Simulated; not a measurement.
## Perturbing Ti3PbO7

Base: a computed structure from the Materials Project (it need not be an observed phase) whose atoms were relaxed with PBE, the cell held.

```yaml
crystal:
  lattice:
    - [6.60951, 0.00000, 0.00000]
    - [0.00000, 3.81524, 0.00000]
    - [-1.52446, 0.00000, 10.65276]
  atoms:
    - { symbol: Ti, position: [0.55211, 0.75000, 0.89900] }
    - { symbol: Ti, position: [0.44789, 0.25000, 0.10100] }
    - { symbol: Ti, position: [0.69392, 0.75000, 0.56521] }
    - { symbol: Ti, position: [0.30608, 0.25000, 0.43479] }
    - { symbol: Ti, position: [0.25421, 0.75000, 0.65583] }
    - { symbol: Ti, position: [0.74579, 0.25000, 0.34417] }
    - { symbol: Pb, position: [0.00599, 0.75000, 0.15200] }
    - { symbol: Pb, position: [0.99401, 0.25000, 0.84800] }
    - { symbol: O, position: [0.47424, 0.75000, 0.07399] }
    - { symbol: O, position: [0.52576, 0.25000, 0.92601] }
    - { symbol: O, position: [0.74536, 0.75000, 0.38236] }
    - { symbol: O, position: [0.25464, 0.25000, 0.61764] }
    - { symbol: O, position: [0.35517, 0.75000, 0.47809] }
    - { symbol: O, position: [0.64483, 0.25000, 0.52191] }
    - { symbol: O, position: [0.83282, 0.75000, 0.94333] }
    - { symbol: O, position: [0.16718, 0.25000, 0.05667] }
    - { symbol: O, position: [0.95491, 0.75000, 0.62995] }
    - { symbol: O, position: [0.04509, 0.25000, 0.37005] }
    - { symbol: O, position: [0.56640, 0.75000, 0.71453] }
    - { symbol: O, position: [0.43360, 0.25000, 0.28547] }
    - { symbol: O, position: [0.24954, 0.75000, 0.82441] }
    - { symbol: O, position: [0.75046, 0.25000, 0.17559] }
```

Atom numbers follow the list; atoms alike are taken as one site, whose name carries the number of the first.

Level of theory: DFT, PBE, plane waves and PAW (field gradients read without the response of the frozen cores, which leaves them typically 4 to 6 % off), scalar-relativistic, 420 eV cutoff, Γ-centred 4×6×2 k-points, Fermi–Dirac smearing 0.02 eV.

(1) Variant: atom 19 (O) moved by 0.15 Å along (0.150, 0.000, 0.000) Å. What happens to the gradients (10²¹ V/m²)?

Results:

(1) 

```
site  atoms  V_zz base  η base  V_zz variant  η variant
 Ti1      1       3.63    0.91          4.23       0.83
 Ti3      3      -1.70    0.63         -3.26       0.33
 Ti4      4      -1.70    0.63         -1.70       0.68
 Ti5      5       3.01    0.51          5.27       0.36
 Pb7      7      12.76    0.58         12.66       0.60
 Pb8      8      12.76    0.58         13.07       0.61
 O11     11      -2.72    0.80          2.61       0.84
 O12     12      -2.72    0.80          2.40       0.99
 O13     13       2.14    0.13          2.04       0.28
 O14     14       2.14    0.13          2.04       0.33
 O15     15       2.11    0.63          1.91       0.69
 O17     17       0.79    0.41          1.49       0.74
 O19     19       1.27    0.30         -0.77       0.82
 O21     21      -2.25    0.12         -2.42       0.19
```

The largest change of V_zz along a kept axis is on Ti5, from 3.01 to 5.27. In per cent, |V_zz| changes by 0 to +92 on Ti, -1 to +2 on Pb, -10 to +88 on O (all sites that start above 0.5, bar those whose gradient vanishes or changes sign or whose main axis turns by over 40°). Where |V_zz| stays above 0.1 and the axes keep their order, η moves most on O17, from 0.41 to 0.74. On O21 V_xx and V_yy change places (or their axes turn by over 50°), so the two values of η hide a larger change. On O12, O11, O19 the largest principal value lies along another axis in the second run, so the two V_zz can't be compared directly. The table leaves out 8 of the 22 sites, with |V_zz| up to 3.69; their tensors move by 0.17 at most along any direction. The statements above cover all sites. The number of symmetry-distinct sites goes from 11 to 22.

Spin–orbit coupling is left out, which by the program's warning shifts gradients at and beside heavy atoms such as Pb by some per cent, and by up to a factor of two.
For the variant: The atoms aren't relaxed after the move (largest force 1.8 eV/Å).

Cost: of two timed runs behind this (inputs of 22 atoms), the shorter took 50 s of wall time and the longer 2.1 min, on one thread of Intel Xeon 6975P-C (Granite Rapids). Launch command: `dft run input.yaml --threads 1 --pin off --max-ram 3072MiB --backend cpu --events-out ev --progress --plain --runs-dir out`. The hosts were shared, and the program was a development build.
